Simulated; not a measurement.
The system is TaSeS.

```
Ta Se S
1.0
     3.43333    0.00000    0.00000
    -1.71666    2.97335    0.00000
     0.00000    0.00000    6.39995
Ta Se S
1 1 1
Direct
  0.00000 0.00000 0.01060
  0.66667 0.33333 0.74391
  0.33333 0.66667 0.24549
```

The cell comes from a database or a generator and needn't be the stable form of this composition.

| Property | Result |
| --- | --- |
| Program | unnamed code |
| Task | relaxation of cell and atoms |
| Functional | PBEsol |
| Dispersion | D3(BJ)-ATM |
| Potentials or basis | built-in PAW |
| Cutoff | 420 eV (not typed: the program's choice for these potentials) |
| k mesh | 9 × 9 × 4 |
| Occupations | fermi-dirac, width 0.05 eV |
| Spin | no spin polarisation |

At the start: volume 21.78 Å³/atom.

Q: Where does the relaxation end?

A: It ends after 7 steps and the volume is 18.61 Å³/atom (-14.5 %); space group P3m1 (No. 156, to 0.05 Å).

Step by step:
```csv
step,energy change (eV),largest force (eV/Å),volume (Å³)
1,0.0000,0.4075,65.33
2,-0.1180,0.7564,56.44
3,-0.1813,0.0749,55.15
4,-0.1830,0.0152,56.42
5,-0.1843,0.0044,55.80
6,-0.1843,0.0020,55.83
7,-0.1833,0.0020,55.83
```

Final structure:
```
Ta Se S
1.0
     3.33032    0.00000    0.00000
    -1.66516    2.88414    0.00000
     0.00000    0.00000    5.81286
Ta Se S
1 1 1
Cartesian
  0.0000 0.0000 0.0625
  1.6652 0.9614 4.1705
  0.0000 1.9228 1.5799
```

Caveat: the plane-wave basis is chosen anew once the cell has moved, so the energies of steps on either side of that aren't comparable; the PAW data sets come from PBE, with cores solved anew for the run's functional, which leaves a small shift of forces and pressure.

Timing: the run behind this (3 atoms in its input) took 53 s of wall time on 2 threads of Intel Xeon at 2.5 GHz (Skylake/Cascade Lake), with a peak memory of 0.45 GiB. Launch command: `dft run input.yaml --threads 2 --pin off --max-ram 5632MiB --backend cpu --events-out ev --progress --plain --runs-dir out`. The host was shared with other jobs. The program was a development build.
